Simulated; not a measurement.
CrCuSe2: which magnetic order is lowest?

```xyz
8
Lattice="1.8380 1.0612 6.4567 -1.8380 1.0612 6.4567 0.0000 -4.2447 12.9133" Properties=species:S:1:pos:R:3 pbc="T T T"
Cr    0.0000    0.0000    0.0000
Cu    0.0000    0.0000    2.7893
Se    0.0000    0.0000    5.0556
Se    0.0000    0.0000   14.3144
Cr    0.0000   -2.1223    6.4567
Cu    0.0000   -2.1223    9.2459
Se    0.0000   -2.1223   11.5122
Se    0.0000   -2.1223   20.7711
```

Computed with plane-wave PAW DFT: r2SCAN, 500 eV cutoff, 7×7×4 Γ-centred mesh, fermi-dirac occupations of width 0.050 eV. The atoms are fixed and numbered as listed; spin is collinear, without spin-orbit coupling.

The cycle has several fixed points for this cell. Moments (μB):

| state | Cr1 | Cr5 | other atoms together | size of the net moment a cell |
| --- | --- | --- | --- | --- |
| A | 0.00 | 0.00 | 0.00 | 0.00 |
| B | 2.85 | -2.85 | 0.00 | 0.00 |
| C | 2.92 | 2.92 | -0.32 | 6.00 |

Site moments are taken in small spheres that don't touch (radius about 0.4 of the atom's shortest bond), so those of the magnetic atoms read low, and they needn't add up to the net moment. State A was run without spin polarisation.

Q: Rank the states by energy at zero smearing.

A: State C (parallel moments) is lowest; B (antiparallel, compensated) lies 6.7 meV above it, A (without moments) lies 522 meV above it, all counted an atom of the cell.

Q: Which states have a gap on the mesh, and what pressure does each exert on this cell?

A: A: no gap, -5.7 GPa; B: gap 0.48 eV, 0.7 GPa; C: a narrow gap at most, 0.9 GPa (positive in compression). Moments take up room: without them the pressure is lower, so that state wants a smaller cell.

Q: What do states C and B say about the exchange?

A: Between C and B the moments keep their size (2.92 against 2.85 μB in the mean), so the difference mostly measures the exchange between the flipped sites: the parallel order gains 27 meV for each Cr atom. The nearest flipped pair stands 3.68 Å apart. Flipped pairs are linked through Se; the widest Cr–Se–Cr angle among the nearer links is 93°, at 3.68 Å between the metal atoms.

Q: What does magnetism gain here?

A: 522 meV an atom of the cell, or 2088 meV for each Cr atom, against state A, which has none. A run without spin would miss this and give wrong energies and forces. That state isn't the paramagnet, which keeps its moments, so this is no ordering energy.

The cell is that of a Crystallography Open Database entry, unchanged but doubled along one cell vector so that moments can oppose.

Caveats: only orders that fit this cell and collinear spins were tried, so the true order may need a larger cell or canted moments; atoms and cell are not relaxed, and each state would relax in its own way; semilocal functionals without U often misplace the states of 3d oxides, halides and chalcogenides; the k mesh is coarse, so differences of a few meV are uncertain where a state is a metal; one start a pattern, so a lower state of the same pattern may exist; the nearest magnetic atoms form triangles, which frustrates antiparallel coupling, so the true order may be non-collinear or need another cell; the atoms stand off equilibrium, with forces up to 0.9 eV/Å.
